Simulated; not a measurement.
**ZrS across functionals**

```
Zr S
1.0
     0.00000    2.62500    2.62500
     2.62500    0.00000    2.62500
     2.62500    2.62500    0.00000
Zr S
1 1
Direct
  0.00000 0.00000 0.00000
  0.50000 0.50000 0.50000
```

Atoms are numbered in the order listed.

The cell is COD entry 9008781, as deposited and not checked against the literature; nothing was relaxed. It differs from other determinations.

One fixed cell is solved with several functionals by PAW with the default files, scalar-relativistically. A positive pressure means that the functional wants a larger cell.

The PAW files were made with PBE; their cores are remade for each functional.

Sampling and basis: a Γ-centred 9×9×9 k mesh, Fermi–Dirac smearing of 0.03 eV, cutoff 420 eV, no spin polarisation.

Cutoffs: PBE 420 eV, LDA 420 eV, PBEsol 420 eV, r²SCAN 500 eV.

(1) Order the settings by the pressure that they give at this fixed cell, lowest first.
A. PBEsol
B. PBE
C. r²SCAN
D. LDA

Answers

(1) D (-9.14 GPa), A (-6.52 GPa), C (-2.02 GPa), B (-1.69 GPa).

Cost: 4 timed runs behind this (inputs of 2 atoms) needed 3.9 to 11 s of wall time each, on one thread of Arm Neoverse V1 (where recorded). Some hosts were shared with other jobs. The program was a development build.
